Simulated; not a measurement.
An input:

```yaml
crystal:
  lattice:
    - [-1.43325, 1.43325, 1.43325]
    - [1.43325, -1.43325, 1.43325]
    - [1.43325, 1.43325, -1.43325]
  atoms:
    - { symbol: Fe, position: [0.0, 0.0, 0.0], spin: 2.5 }
hamiltonian:
  xc: blyp
  pseudopotentials:
    kind: paw
    paw:
      Fe: "pseudopotentials/Fe.paw"
basis:
  ecutwfc: 420
  fft_grid_basis: typed
kpoints:
  mp_grid: { grid: [15, 15, 15], shift: [0, 0, 0] }
magnetization:
  spin_polarized: true
scf:
  occupations: { method: fermi_dirac, width: 0.05 }
relax:
  max_steps: 60
  f_tol: 0.01
  cell: {}
```

Terminal output

```
Engine: dft, aarch64-unknown-linux-gnu
Pseudopotentials: kind: paw
Pseudopotential: Fe, paw, valence charge 16, recommended cutoff 420 eV (normal) 
Functional definition: BLYP
  parameter beta = 0.0042
  parameter a = 0.04918
  parameter b = 0.132
  parameter c = 0.2533
  parameter d = 0.349
  exchange = b88_x(beta = beta)
  correlation = lyp_c(a = a, b = b, c = c, d = d)
Crystal: 1 atoms, lattice volume = 11.777 Å³
Basis set: ecut = 420 eV, 225 PW (Γ), exchange–correlation on 36×36×36 points (8 copies of the dense FFT grid, shifted against one another)
Bands: 14, of which v1, the nominal top of the filled ones, is band 8 counted from 1 (7 counted from 0)
Symmetry: 48 space group operations
Space group: Im-3m (ITA 229), of the structure as read, at distance tolerance 2.3e-5 Å
Magnetic group: BNS 229.140 (UNI 1642), of the structure as read, at distance tolerance 2.3e-5 Å
k-points: 120 of 3375
Non-local potential: Fe, projectors of the file, l = 0: 3, l = 1: 2, l = 2: 3, l = 3: 1
PAW form: soft (Blöchl's): semilocal exchange-correlation on the pseudo side does not see the compensation charge
PAW frozen core: Fe, regenerated for the run's functional, and the local potential with it (the file was generated under x = pbe(κ = 0.804, μ = 0.2195149727645171), c = pbe(β = 0.06672455060314922))
PAW one-centre angular grid: Fe, 590 points (default); XC on 64 Gauss nodes
Initial density: superposition of atomic densities (chi_scale 0.1, normalization cell)
Starting moments: Σ|m| = 2.5 μB on 1 of 1 site
Initial wavefunctions: pseudopotential atomic-orbital guess
Functional: x = b88, c = lyp
SCF iter   1: F=—  HF=-4487.908948 eV  |F-HF|=—  |Δ(HF+E_count)|=         —  Δρ=7.26e-2 (↑5.22e-2 ↓7.26e-2)  dr2=1.03e0  dr2_m=6.75e-2  M=2.203 μB ∫|m|=2.258 μB  β_m=0.30  ethr=3.10e-3  ⟨swp⟩=4.7  Hψ=16195  notcnv=0
Mixer restart at iter 1: flushing history
SCF iter   2: F=—  HF=-4487.523687 eV  |F-HF|=—  |Δ(HF+E_count)|=   3.85e-1  Δρ=3.41e-2 (↑3.41e-2 ↓2.06e-2)  dr2=3.72e-2  dr2_m=6.86e-2  M=2.263 μB ∫|m|=2.335 μB  β_m=0.29  ethr=3.10e-3  ⟨swp⟩=2.6  Hψ=7361  notcnv=0  defer=240
...
SCF iter   4: F=—  HF=-4488.171414 eV  |F-HF|=—  |Δ(HF+E_count)|=   3.04e-8  Δρ=2.70e-6 (↑2.70e-6 ↓1.61e-6)  dr2=1.36e-9  dr2_m=1.70e-10  M=2.234 μB ∫|m|=2.342 μB  β_m=0.74  ethr=2.94e-11  ⟨swp⟩=2.5  Hψ=4938  notcnv=0
SCF iter   5: F=—  HF=-4488.171414 eV  |F-HF|=—  |Δ(HF+E_count)|=   2.59e-8  Δρ=2.79e-6 (↑2.79e-6 ↓9.26e-7)  dr2=1.06e-9  dr2_m=1.45e-10  M=2.234 μB ∫|m|=2.342 μB  β_m=0.87  ethr=8.49e-12  ⟨swp⟩=2.0  Hψ=5137  notcnv=0
SCF iter   6: F=—  HF=-4488.171414 eV  |F-HF|=—  |Δ(HF+E_count)|=   3.60e-9  Δρ=5.91e-7 (↑5.91e-7 ↓2.01e-7)  dr2=4.09e-11  dr2_m=8.32e-12  M=2.234 μB ∫|m|=2.342 μB  β_m=0.93  ethr=6.63e-12  ⟨swp⟩=2.1  Hψ=5023  notcnv=0
SCF iter   7: F=—  HF=-4488.171414 eV  |F-HF|=—  |Δ(HF+E_count)|=  8.73e-11  Δρ=7.36e-8 (↑7.36e-8 ↓4.12e-8)  dr2=1.05e-12  dr2_m=3.89e-14  M=2.234 μB ∫|m|=2.342 μB  β_m=0.97  ethr=1.00e-12  ⟨swp⟩=2.4  Hψ=4753  notcnv=0
SCF iter   8: F=-4488.171414 eV  HF=-4488.171414 eV  |F-HF|=1.82e-12  |Δ(HF+E_count)|=  3.64e-12  Δρ=8.09e-8 (↑8.09e-8 ↓3.95e-8)  dr2=1.19e-12  dr2_m=6.35e-14  M=2.234 μB ∫|m|=2.342 μB  ethr=1.00e-12  ⟨swp⟩=3.0  Hψ=11459  notcnv=0
SCF 4 converged in 8 iterations: F = -4488.171414 eV  dr2 = 1.19e-12
relax step   4: F+E_penalty+E_count = -4488.17141386 eV  Δ(F+E_penalty+E_count) = -8.499e-5 eV  max|allowed force component| = 0.000e0 eV/Å  Δτ_max = 0.0000 Å  P = +0.024 GPa  Ω = 11.881 Å³  stress off target by 2.41e-2 GPa  SCF on the basis re-selected at this cell (its energy is not comparable with the rows above)  (8 SCF iters)
basis re-selected at this cell: Δ(F+E_penalty+E_count) = -8.499e-5 eV, ΔP = +0.017 GPa vs the last step (what re-selecting the basis moved, of the pressure what is left beyond the Pulay correction that the steps carried, after the strain that the cell walked since its last selection, with what the two solves' SCF thresholds leave and, on support functions, any second-order correction that the steps lacked; it is no measure of the basis error at this ecutwfc). This SCF's stress stands 2.41e-2 GPa from its target on what of the cell is left free (relax.cell.stress_tol is 5.00e-2 GPa) and its largest allowed force component is 0.00e0 eV/Å (relax.f_tol is 1.00e-2 eV/Å): within both
SCF converged after 8 iterations
Magnetization: 2.2341 μB (9.1170 up, 6.8830 down)
Absolute magnetization: 2.3424 μB (∫|ρ↑−ρ↓|, with the PAW one-centre terms)
Spin contamination: 0.0375 ħ² per cell (⟨S²⟩ above its minimum at these occupations)
Per-site moments (μB) at R_I (Å): [(2.2776173977988523, 1.0270322389768007)]
Free energy (F): -4488.171414 eV
Harris-Foulkes:  -4488.171414 eV  (|F-HF|=1.82e-12)
Internal energy: -4488.163030 eV  (E = F + TS)
E sigma→0 (E₀):  -4488.167222 eV
Entropy (-TS):   -0.008384 eV (-8.384 meV/atom)
Fermi energy:    18.012127 eV
--- Per-component energies (eV) ---
  E_band       = -217.513976
  E_kinetic    = 350.353162
  E_local      = -2122.912338  (includes V_loc(G=0)·N_el)
  E_nonlocal   = 217.643643
  E_hartree    = 892.419028
  E_xc         = -115.763080
  E_vxc        = -148.712989  (∫ρ·V_xc dr)
  E_paw        = -1376.766726  (= ΣΔE_a)
  E_vpaw       = -298.724395  (= ΣTr[D̂ρ^β])
  E_aug_tail   = 0.000819  (compensation charges beyond the density's cutoff)
  E_ewald      = -2333.147488
  E_core_change = 0.009949  (= ΣΔE_core)
  E_smearing   = -0.008384  (= −TS)
  E_closure    = 0.000000  (closes the sum)
  Σ components = -4488.171414   (vs F -4488.171414, Δ=0.00e0)
--- Forces (eV/Å), atoms counted from 1 ---
  atom   1  Fe    -0.00000000     0.00000000     0.00000000
  max |Σ_I F_I| component: 1.31e-31 eV/Å
--- Stress (GPa, compression-positive) ---
        0.024058       0.000000       0.000000
        0.000000       0.024058       0.000000
        0.000000       0.000000       0.024058
  P = ⅓ Tr σ = 0.0241 GPa (0.241 kbar)
--- Relaxed structure (3 steps of the walk, 3 accepted, 1 SCFs on fresh bases) ---
  F+E_penalty+E_count = -4488.17141386 eV   max|allowed force component| = 0.000e0 eV/Å   (the final SCF, on the basis selected at the relaxed cell)
  cell:  # Å, volume = 11.8812 Å³
    - [-1.4374723385204362, 1.4374723385204362, 1.4374723385204362]
    - [1.4374723385204362, -1.4374723385204362, 1.4374723385204362]
    - [1.4374723385204362, 1.4374723385204362, -1.4374723385204362]
  atoms:
    - { symbol: Fe, position: [0.0, 0.0, 0.0] }
```

Time and hardware: a run of the BLYP relaxation behind this took 6.7 s on 4 threads (processor not recorded). The program was a development build.
